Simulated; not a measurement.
Structure: AgCl (Cmcm) from a database of computed structures, at its r2SCAN minimum. The symmetry is Cmcm (No. 63, orthorhombic); conventional cell a = 3.726 Å, b = 11.112 Å, c = 3.942 Å, 20.40 Å³ an atom. Ag is surrounded by 7 Cl at 2.73–3.24 Å; Cl is surrounded by 7 Ag at 2.73–3.24 Å.

```cif
data_structure
_symmetry_space_group_name_H-M 'Cmcm'
_symmetry_Int_Tables_number 63
_cell_length_a 3.7263
_cell_length_b 11.1122
_cell_length_c 3.9420
_cell_angle_alpha 90.000
_cell_angle_beta 90.000
_cell_angle_gamma 90.000
_cell_volume 163.23
loop_
_atom_site_label
_atom_site_type_symbol
_atom_site_symmetry_multiplicity
_atom_site_Wyckoff_symbol
_atom_site_fract_x
_atom_site_fract_y
_atom_site_fract_z
_atom_site_occupancy
Ag1 Ag 4 c 0.00000 0.60422 0.75000 1
Cl1 Cl 4 c 0.50000 0.63408 0.25000 1
```

3 runs of the program on this cell differ in the functional (and in the settings that go with it). Levels are in eV from each run's valence top; v1 is the last filled band, c1 the first empty one.

Run A, mean stress -6.0 GPa (compression positive):
```tsv
point	v2	v1	c1	c2
Γ	-1.74	-1.53	0.19	2.79
Y	-1.70	-1.54	1.85	3.35
C₀	-0.10	-0.07	2.67	5.30
Z	-0.13	-0.13	4.16	4.16
```

Run B, mean stress +1.4 GPa (compression positive):
```tsv
point	v2	v1	c1	c2
Γ	-1.77	-1.67	1.86	4.63
Y	-1.72	-1.72	3.48	5.12
C₀	-0.11	-0.08	4.30	7.04
Z	-0.12	-0.12	5.91	5.91
```

Run C, mean stress 0.0 GPa (compression positive):
```tsv
point	v2	v1	c1	c2
Γ	-1.76	-1.57	1.01	3.63
Y	-1.63	-1.57	2.53	4.18
C₀	-0.10	-0.07	3.38	6.15
Z	-0.13	-0.13	4.93	4.93
```

Q: Match the runs to LDA, r2SCAN, HSE06.

A: A is LDA, B is HSE06, C is r2SCAN. In order of the gap: LDA 0.19, r2SCAN 1.01, HSE06 1.86 eV. The stress vanishes for r2SCAN, which relaxed the cell.

The values are computed, spin-unpolarised, and not measurements.

The runs are scalar-relativistic, without spin-orbit coupling.

The program warns that its thresholds are loose for a hybrid's stress.

The meshes of the hybrids are coarse, so their gaps aren't converged to the digits shown.

Cost: 6 timed runs behind this (inputs of 4 atoms) took 4.9 s to 2.8 min of wall time each (median 16 s), on 2 threads of Arm Neoverse V2. Of these: LDA single point, 4.9 s; r2SCAN single point, 15 s; r2SCAN relaxation, 48 s; HSE06 single point, 2.8 min. Launch command: `dft run input.yaml --threads 2 --pin off --max-ram 2211MiB --backend cpu --events-out ev --progress --plain --runs-dir out`. The times give a sense of scale, and aren't a controlled comparison. The hosts were shared, and the program was a development build.
